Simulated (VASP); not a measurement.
# GaP (F-43m) in VASP: further runs

The runs below take GaP through relaxation of the atoms, single point, relaxation of cell and atoms, with BEEF-vdW, PBE+D4, PBE, HSE06.

All numbers are computed with VASP 6.6.1; they aren't measurements. Logs are shortened: lines on timing, memory, paths and dates and some standing lists are left out, and cuts for length are marked.

**Measured values to compare with.**

“Stacking defects in GaP nanowires: Electronic structure and optical properties”, 2018, arxiv:1810.01194 quotes, for a bulk crystal of GaP at 10 K: band gap 2.34 eV (indirect).

The runs below are set against these values where they give the same quantity.

## (1) The crystal as given

The structure is cubic, space group F-43m (No. 216). The conventional cell has a = 5.451 Å, b = 5.451 Å, c = 5.451 Å, α = 90.00°, β = 90.00°, γ = 90.00°. Around Ga (site symmetry -43m) lie 4 P at 2.36 Å. P (site symmetry -43m) has 4 Ga at 2.36 Å as nearest neighbours.

## (2) Relaxation of the atoms, BEEF-vdW (atoms moved at random, drawn with an rms of 0.05 Å)

Input file INCAR:

```
SYSTEM = GaP
ALGO = Fast ; EDIFF = 1E-6
EDIFFG = -0.01 ; ENCUT = 400
GGA = BF ; IBRION = 2
ISIF = 2 ; ISMEAR = -5
KSPACING = 0.2 ; LASPH = .True.
LCHARG = .False. ; LREAL = .False.
LUSE_VDW = .True. ; LWAVE = .False.
NELM = 80 ; NSW = 40
PREC = Accurate ; SIGMA = 0.01
ZAB_VDW = -1.8867
```

Input file POSCAR:

```
GaP
1.0
    0.0000000000      2.7252500000      2.7252500000
    2.7252500000      0.0000000000      2.7252500000
    2.7252500000      2.7252500000      0.0000000000
Ga P
1 1
Selective dynamics
Direct
   -0.0013860000     -0.0157230000      0.0174070000  F F F
    0.7476240000      0.7471280000      0.7528140000  T T T
```

Potentials or basis: VASP PAW PBE potentials, release 64 (Ga_d_GW, P_GW).

Started as:

```console
cat potpaw_PBE.64/Ga_d_GW/POTCAR potpaw_PBE.64/P_GW/POTCAR > POTCAR
mpirun -np 1 vasp_std > vasp.out
```

OUTCAR:

```text
SYSTEM = GaP
   EDIFF = 1E-6
   EDIFFG = -0.01
   ENCUT = 400
   GGA = BF
   IBRION = 2
   ISIF = 2
   ISMEAR = -5
   LASPH = .True.
   LREAL = .False.
   NELM = 80
   NSW = 40
   PREC = Accurate

 ion  position               nearest neighbor table
   1  0.999  0.984  0.017-   2 2.31   2 2.36   2 2.37   2 2.40
   2  0.748  0.747  0.753-   1 2.31   1 2.36   1 2.37   1 2.40

  LATTYP: Found a face centered cubic cell.
 ALAT       =     5.4505000000

  Lattice vectors:

 A1 = (   0.0000000000,   2.7252500000,   2.7252500000)
 A2 = (   2.7252500000,   0.0000000000,   2.7252500000)
 A3 = (   2.7252500000,   2.7252500000,   0.0000000000)

Analysis of symmetry for initial positions (statically):
=====================================================================
 Subroutine PRICEL returns:
 Original cell was already a primitive cell.

 Routine SETGRP: Setting up the symmetry group for a
 face centered cubic supercell.

 Subroutine GETGRP returns: Found  1 space group operations
 (whereof  1 operations were pure point group operations)
 out of a pool of 48 trial point group operations.

The static configuration has the point symmetry C_1 .

Analysis of symmetry for dynamics (positions and initial velocities):
=====================================================================
 Subroutine PRICEL returns:
 Original cell was already a primitive cell.

 Routine SETGRP: Setting up the symmetry group for a
 face centered cubic supercell.

 Subroutine GETGRP returns: Found  1 space group operations
 (whereof  1 operations were pure point group operations)
 out of a pool of 48 trial point group operations.

The dynamic configuration has the point symmetry C_1 .

Analysis of constrained symmetry for selective dynamics:
=====================================================================
 Subroutine PRICEL returns:
 Original cell was already a primitive cell.

 Routine SETGRP: Setting up the symmetry group for a
 face centered cubic supercell.

 Subroutine GETGRP returns: Found  1 space group operations
 (whereof  1 operations were pure point group operations)
 out of a pool of 48 trial point group operations.

The constrained configuration has the point symmetry C_1 .

 Subroutine INISYM returns: Found  1 space group operations
 (whereof  1 operations are pure point group operations),
[... 110 lines left out ...]
   EFERMI =   0.00;   METHOD = LEGACY
   ISMEAR =    -5;   SIGMA  =   0.01  broadening in eV -4-tet -1-fermi 0-gaus
   EFERMI_NEDOS =   21; number of points for ismear=-14 and -15
   IALGO  =     68    algorithm
   IMIX   =      4    mixing-type and parameters
     AMIX     =   0.40;   BMIX     =  1.00
     AMIX_MAG =   1.60;   BMIX_MAG =  1.00
  volume/ion in A,a.u.               =      20.24       136.59
  Fermi-wavevector in a.u.,A,eV,Ry     =   1.249538  2.361284 21.243377  1.561344
  Thomas-Fermi vector in A             =   2.383574
   LORBIT       =      0    0 simple, 1 ext, 2 COOP (PROOUT), +10 PAW based schemes
   GGA     = BF    functional components
   LHFCALC =     F    Hartree Fock is set to
   AEXX    =    0.0000 exact exchange contribution
   IVDW_NL    =     1    kernel type
   BPARAM     = 6.3000
   IVDW    =     0    specifies the selected vdW correction
   LEPSILON=     F    determine dielectric tensor
   LRPA    =     F    only Hartree local field effects (RPA)
 conjugate gradient relaxation of ions
 non-spin polarized calculation
 RMM-DIIS sequential band-by-band and
 Fermi weights with tetrahedron method with Bloechl corrections
  energy-cutoff  :      400.00
  volume of cell :       40.48
 maximum number of plane-waves:       754
 NGX is ok and might be reduce to    28
   NGX = 13   NGY = 13   NGZ = 13

--------------------------------------- Ionic step        1  -------------------------------------------

 number of electron      18.0000013 magnetization

 Free energy of the ion-electron system (eV)
  ---------------------------------------------------
  ext. energy  EPLUGINS =         0.00000000
  ---------------------------------------------------
  free energy    TOTEN  =        -3.39561452 eV

  energy without entropy =       -3.39561452  energy(sigma->0) =       -3.39561452

------------------------ aborting loop because EDIFF is reached ----------------------------------------

  FORCE on cell =-STRESS in cart. coord.  units (eV):
  Direction    XX          YY          ZZ          XY          YZ          ZX
  --------------------------------------------------------------------------------------
  -------------------------------------------------------------------------------------
  Total        0.5069800      0.4856311      0.4946207      0.2689352     -0.0722188     -0.3501287
  in kB       20.0656086     19.2206489     19.5764463     10.6441075     -2.8583269    -13.8576407
  external PRESSURE =      19.6209013 kB  Pullay stress =       0.0000000 kB
[... 291 lines left out ...]
--------------------------------------- Ionic step        9  -------------------------------------------

 number of electron      18.0000012 magnetization

 Free energy of the ion-electron system (eV)
  ---------------------------------------------------
  ext. energy  EPLUGINS =         0.00000000
  ---------------------------------------------------
  free energy    TOTEN  =        -3.41074474 eV

  energy without entropy =       -3.41074474  energy(sigma->0) =       -3.41074474

 E-fermi :   4.1310     XC(G=0):  -9.9898

 val. band max:        4.1213110054   @ k =   0.0000   0.0000   0.0000
 cond. band min:       5.8998444373   @ k =   0.4000   0.4000   0.0000
 fundamental gap:      1.7785334319
 Fermi energy:         4.1310324346

 k-point     1 :       0.0000    0.0000    0.0000
  band No.  band energies     occupation
      1     -10.7375      2.00000
      2     -10.7375      2.00000
      3     -10.7374      2.00000
      4     -10.6449      2.00000
      5     -10.6449      2.00000
      6      -8.3210      2.00000
      7       4.1190      2.00000
      8       4.1195      2.00000
      9       4.1213      2.00000
     10       6.0165      0.00000
     11       8.1186      0.00000
     12       8.1197      0.00000
     13       8.1199      0.00000
[... 354 lines left out ...]
  band No.  band energies     occupation
      1     -10.7501      2.00000
      2     -10.7320      2.00000
      3     -10.7320      2.00000
      4     -10.6472      2.00000
      5     -10.6433      2.00000
      6      -8.1511      2.00000
      7       3.0011      2.00000
      8       3.6878      2.00000
      9       3.6893      2.00000
     10       6.9831      0.00000
     11       7.7765      0.00000
     12       8.7419      0.00000
     13       8.7425      0.00000

 [... further k-points ...]
[... 5 lines left out ...]
  --------------------------------------------------------------------------------------
  -------------------------------------------------------------------------------------
  Total        0.4529191      0.4529386      0.4528276     -0.0020330      0.0010397      0.0029048
  in kB       17.9259503     17.9267204     17.9223289     -0.0804642      0.0411519      0.1149694
  external PRESSURE =      17.9249999 kB  Pullay stress =       0.0000000 kB
[... 21 lines left out ...]
  energy  without entropy=       -3.4107447438  energy(sigma->0) =       -3.41074474

Total vdW correction in eV:      4.1173292

 reached required accuracy - stopping structural energy minimisation
```

It took 11 min on 1 thread of Intel Xeon 6975P-C (Granite Rapids), shared host; peak memory 0.52 GiB.

The run converged, but a check on its numbers failed (symmetry, net force, bounds or a known fault of this set-up), so they aren't taken as properties of the crystal.

Caveat: the cutoff lies under the usual one of these potentials, so the numbers hold a large basis-set error; the PAW data sets were made with another functional, which shifts forces and pressure a little.

## (3) Single point, PBE+D4, spin-orbit coupling, no magnetisation

Input file INCAR:

```
ALGO     = Normal         # electronic algorithm
EDIFF    = 1E-6           # SCF threshold, eV
ENCUT    = 520            # plane-wave cutoff, eV
GGA      = PE             # functional
GGA_COMPAT= False        
ISIF     = 2              # what is computed and relaxed
ISMEAR   = 0              # smearing method
IVDW     = 13             # dispersion correction
LASPH    = True           # aspherical terms in the spheres
LCHARG   = False          # write CHGCAR
LORBIT   = 11             # projections on sites
LREAL    = False          # projectors in reciprocal space
LSORBIT  = True           # spin-orbit coupling
LWAVE    = False          # write WAVECAR
MAGMOM   = 0 0 0 0 0 0    # initial moments
NELM     = 80             # most SCF steps
PREC     = Accurate       # precision mode
SIGMA    = 0.05           # smearing width, eV
```

Input file KPOINTS:

```
k-points
0
Gamma
  6 6 6
```

Input file POSCAR:

```
GaP
1.0
    0.0000000000      2.7252500000      2.7252500000
    2.7252500000      0.0000000000      2.7252500000
    2.7252500000      2.7252500000      0.0000000000
Ga P
1 1
Direct
    0.0000000000      0.0000000000      0.0000000000
    0.7500000000      0.7500000000      0.7500000000
```

Potentials or basis: VASP PAW PBE potentials, release 64 (Ga_d, P).

Started as:

```console
cat potpaw_PBE.64/Ga_d/POTCAR potpaw_PBE.64/P/POTCAR > POTCAR
mpirun -np 1 vasp_ncl > vasp.out
```

OUTCAR:

```text
EDIFF = 1E-6
   ENCUT = 520
   GGA = PE
   ISIF = 2
   ISMEAR = 0
   IVDW = 13
   LASPH = True
   LORBIT = 11
   LREAL = False
   LSORBIT = True
   NELM = 80
   PREC = Accurate

 ion  position               nearest neighbor table
   1  0.000  0.000  0.000-   2 2.36   2 2.36   2 2.36   2 2.36
   2  0.750  0.750  0.750-   1 2.36   1 2.36   1 2.36   1 2.36

  LATTYP: Found a face centered cubic cell.
 ALAT       =     5.4505000000

  Lattice vectors:

 A1 = (   0.0000000000,   2.7252500000,   2.7252500000)
 A2 = (   2.7252500000,   0.0000000000,   2.7252500000)
[... 906 lines left out ...]
     0.0000000     0.0000000     0.0000000     0.0000000     0.0000000
     0.0000000     0.0000000     0.0000000     0.0000000     0.0000000
 l=   3
     0.0000000     0.0000000     0.0000000     0.0000000     0.0000000     0.0000000     0.0000000
     0.0000000     0.0000000     0.0000000     0.0000000     0.0000000     0.0000000     0.0000000
     0.0000000     0.0000000     0.0000000     0.0000000     0.0000000     0.0000000     0.0000000
     0.0000000     0.0000000     0.0000000     0.0000000     0.0000000     0.0000000     0.0000000
     0.0000000     0.0000000     0.0000000     0.0000000     0.0000000     0.0000000     0.0000000
     0.0000000     0.0000000     0.0000000     0.0000000     0.0000000     0.0000000     0.0000000
     0.0000000     0.0000000     0.0000000     0.0000000     0.0000000     0.0000000     0.0000000

 total charge

# of ion       s       p       d       tot
------------------------------------------
    1        0.859   0.850  10.013  11.722
    2        1.019   1.528   0.000   2.547
--------------------------------------------------
tot          1.878   2.379  10.013  14.269

 magnetization (x)

# of ion       s       p       d       tot
------------------------------------------
    1        0.000  -0.000   0.000  -0.000
    2       -0.000   0.000   0.000   0.000
--------------------------------------------------
tot         -0.000   0.000   0.000   0.000

 magnetization (y)

# of ion       s       p       d       tot
------------------------------------------
    1        0.000  -0.000   0.000  -0.000
    2        0.000   0.000   0.000   0.000
--------------------------------------------------
tot          0.000   0.000   0.000   0.000

 magnetization (z)

# of ion       s       p       d       tot
------------------------------------------
    1       -0.000   0.000  -0.000   0.000
    2        0.000  -0.000   0.000  -0.000
--------------------------------------------------
tot          0.000  -0.000  -0.000  -0.000
```

It took 39 s on 1 thread of Intel Xeon 6975P-C (Granite Rapids), shared host; peak memory 0.28 GiB.

What came out:

* Free energy: -9.9349 eV
* Pressure: -0.9 GPa
* Valence electrons inside the program's atomic spheres: Ga 11.72; P 2.55
* Dispersion energy per atom: -0.413 eV

## (4) Single point, PBE

Input file INCAR:

```
  PREC = Accurate
  ENCUT = 520
  EDIFF = 1E-6
  ISMEAR = 0
  SIGMA = 0.017
  LREAL = False
  LASPH = True
  NELM = 80
  ALGO = Fast
  ISIF = 2
  LWAVE = False
  LCHARG = False
  GGA = PE
  NBANDS = 16
```

Input file KPOINTS:

```
Automatic mesh
0
Gamma
  8 8 8
```

POSCAR is that of step 3.

Started as:

```console
cat potpaw_PBE.64/Ga_d/POTCAR potpaw_PBE.64/P/POTCAR > POTCAR
mpirun -np 1 vasp_std > vasp.out
```

It took 27 s on 1 thread of Intel Xeon Platinum 8259CL at 2.50GHz (Skylake/Cascade Lake), shared host; peak memory 0.16 GiB.

It converged, with:

| Quantity | Value |
| --- | --- |
| Free energy | -9.1161 eV |
| Pressure | 2.4 GPa |
| Band gap on the k mesh | 1.64 eV, indirect (least direct gap 1.83 eV) |

Levels at points of the mesh, in eV from the valence-band top:
```
           k point  band 5  band 6  band 7  band 8  band 9  band 10  band 11  band 12  band 13  band 14
(0.00, 0.00, 0.00)  -14.45  -12.49    0.00    0.00    0.00     1.83     3.89     3.89     3.89     8.81
(0.50, 0.00, 0.00)  -14.44  -10.43   -6.63   -1.12   -1.12     1.67     4.72     4.72     8.29    10.89
(0.50, 0.50, 0.00)  -14.43   -9.53   -6.75   -2.68   -2.68     1.65     1.82    10.60    10.60    11.20
```

## (5) Relaxation of cell and atoms, HSE06

POSCAR is that of step 4.

Input file INCAR.step1:

```
SYSTEM = GaP
ALGO = Normal
EDIFF = 1E-5
ENCUT = 600
GGA = PE
ISMEAR = -1
LASPH = .True.
LCHARG = .False.
LREAL = .False.
LWAVE = .True.
NELM = 100
PREC = Accurate
SIGMA = 0.05
```

Input file INCAR.step2:

```
SYSTEM = GaP
ALGO = Normal
EDIFF = 1E-7
EDIFFG = -0.01
ENCUT = 600
GGA = PE
HFSCREEN = 0.2
IBRION = 2
ISIF = 3
ISMEAR = -1
ISTART = 1
LASPH = .True.
LCHARG = .False.
LHFCALC = .True.
LREAL = .False.
LWAVE = .False.
NELM = 100
NSW = 60
PREC = Accurate
PRECFOCK = Fast
SIGMA = 0.05
```

Input file KPOINTS:

```
k-points
0
Gamma
  4 4 4
  0 0 0
```

Started as:

```console
cat potpaw_PBE.64/Ga_d/POTCAR potpaw_PBE.64/P/POTCAR > POTCAR
cp INCAR.step1 INCAR
mpirun -np 1 vasp_std > vasp.out
cp INCAR.step2 INCAR
mpirun -np 1 vasp_std > vasp.out
```

Wall time 14 min (1 thread of Intel Xeon Platinum 8259CL at 2.50GHz (Skylake/Cascade Lake), shared host); peak memory 0.29 GiB.

It converged, with:

| Property | Result |
| --- | --- |
| Free energy | -10.6994 eV |
| Relaxed volume | 20.45 Å³/atom |
| Relaxed cell | a = 3.867 Å, b = 3.867 Å, c = 3.867 Å, α = 60.00°, β = 60.00°, γ = 60.00° |
| Space group after relaxing (to 0.05 Å) | F-43m (No. 216) |
| Energy gained by relaxing | 0.6 meV/atom |
| Ionic steps | 3 |
| Pressure after relaxing | 0.0 GPa |
| Band gap on the k mesh | 2.35 eV, indirect (least direct gap 2.77 eV) |

The path:
```
step  energy change (eV)  largest force (eV/Å)  pressure (GPa)  volume (Å³)
   1              0.0000                0.0000            0.92        40.48
   2             -0.0007                0.0000           -0.60        41.17
   3             -0.0012                0.0000            0.03        40.89
```

Final structure:
```yaml
crystal:
  lattice:
    - [0.00000, 2.73446, 2.73446]
    - [2.73446, 0.00000, 2.73446]
    - [2.73446, 2.73446, 0.00000]
  atoms:
    - { symbol: Ga, position: [0.00000, 0.00000, 0.00000] }
    - { symbol: P, position: [0.75000, 0.75000, 0.75000] }
```

Levels at points of the mesh, in eV from the valence-band top:
```
           k point  band 7  band 8  band 9  band 10  band 11  band 12
(0.00, 0.00, 0.00)    0.00    0.00    0.00     2.77     4.80     4.80
(0.50, 0.00, 0.00)   -7.16   -1.20   -1.20     2.52     5.65     5.65
(0.50, 0.50, 0.00)   -7.28   -2.89   -2.89     2.35     2.61    12.01
```

Caveat: the k mesh is coarse (spacing up to 0.50 Å⁻¹), so the values aren't converged, least of all with exact exchange; the PAW data sets were made with another functional, which shifts forces and pressure a little. Zero-point motion and thermal expansion aren't in these numbers.

## (6) Single point, HSE06, spin-orbit coupling, no magnetisation

POSCAR is that of step 5.

Input file INCAR.step1:

```
PREC = Accurate
ENCUT = 520
EDIFF = 1E-5
ISMEAR = -1
SIGMA = 0.05
LREAL = False
LASPH = True
NELM = 80
ALGO = Normal
ISIF = 2
LWAVE = True
MAGMOM = 0 0 0 0 0 0
LORBIT = 11
LSORBIT = True
GGA_COMPAT = False
NBANDS = 30
GGA = PE
```

Input file INCAR.step2:

```
PREC = Accurate
ENCUT = 520
EDIFF = 1E-6
ISMEAR = -1
SIGMA = 0.05
LREAL = False
LASPH = True
NELM = 80
ALGO = Normal
ISIF = 2
LWAVE = False
LCHARG = True
MAGMOM = 0 0 0 0 0 0
LORBIT = 11
LSORBIT = True
GGA_COMPAT = False
GGA = PE
LHFCALC = True
HFSCREEN = 0.2
PRECFOCK = Fast
LVHAR = True
NBANDS = 30
ISTART = 1
```

Input file KPOINTS:

```
Automatic mesh
0
Gamma
  4 4 4
```

Potentials or basis: VASP PAW PBE potentials, release 64 (Ga_d, P).

Started as:

```console
cat potpaw_PBE.64/Ga_d/POTCAR potpaw_PBE.64/P/POTCAR > POTCAR
cp INCAR.step1 INCAR
mpirun -np 1 vasp_ncl > vasp.out
cp INCAR.step2 INCAR
mpirun -np 1 vasp_ncl > vasp.out
```

Run time: 20 min. Hardware: 1 thread of Intel Xeon Platinum 8259CL at 2.50GHz (Skylake/Cascade Lake), shared host; peak memory 0.37 GiB.

Results (log left out):

| Item | Value |
| --- | --- |
| Free energy | -10.7043 eV |
| Pressure | 1.0 GPa |
| Valence electrons inside the program's atomic spheres | Ga 11.70; P 2.57 |

Caveat: the k mesh is coarse (spacing up to 0.50 Å⁻¹), so the values aren't converged, least of all with exact exchange; the PAW data sets were made with another functional, which shifts forces and pressure a little.

## (7) The reference run

An earlier run on the cell as given: functional PBE; potentials or basis VASP PAW PBE potentials, release 64 (Ga_d, P); cutoff 520 eV; k mesh 8 × 8 × 8; occupations fermi-dirac, width 0.05 eV; no spin polarisation.

* Pressure: 2.5 GPa
* Band gap on the k mesh: 1.64 eV, indirect (least direct gap 1.83 eV)

## (8) Summary

```tsv
task	level	spin	cell	k mesh	cutoff (eV)	smearing	grid for exact exchange (PRECFOCK)	screening parameter	mesh quality	gap on the mesh (eV)	pressure (GPa)
single point	PBE+D4	SOC, no magnetisation	as given	6 × 6 × 6	520	gaussian 0.05 eV	-	-	not flagged	-	-0.9
single point	PBE	off	as given	8 × 8 × 8	520	gaussian 0.017 eV	-	-	not flagged	1.64	2.4
relaxation of cell and atoms	HSE06	off	relaxed	4 × 4 × 4	600	fermi-dirac 0.05 eV	Fast	0.2 1/A	coarse	2.35	0.0
single point	HSE06	SOC, no magnetisation	as given	4 × 4 × 4	520	fermi-dirac 0.05 eV	Fast	0.2 1/A	coarse	-	1.0
single point	PBE	off	as given	8 × 8 × 8	520	fermi-dirac 0.05 eV	-	-	not flagged	1.64	2.5
```

Alike in all rows: potentials or basis VASP PAW PBE potentials, release 64 (Ga_d, P).

Caveats: some runs use coarse meshes; the PAW data sets were made with another functional, which shifts forces and pressure a little (some runs).

Absolute energies hang on the potentials; compare differences alone.

## (9) Against experiment

Step 4. Measured gap of GaP: 2.34 eV (indirect; 10 K; quoted in “Stacking defects in GaP nanowires: Electronic structure and optical properties”, 2018, arxiv:1810.01194). This calculation gives 1.64 eV (-0.70 eV). Spin-orbit coupling on Ga is left out. The value is that of PBE on a finite k mesh, which can miss the band edges, without temperature or zero-point motion. Semilocal functionals fall short of measured gaps as a rule.
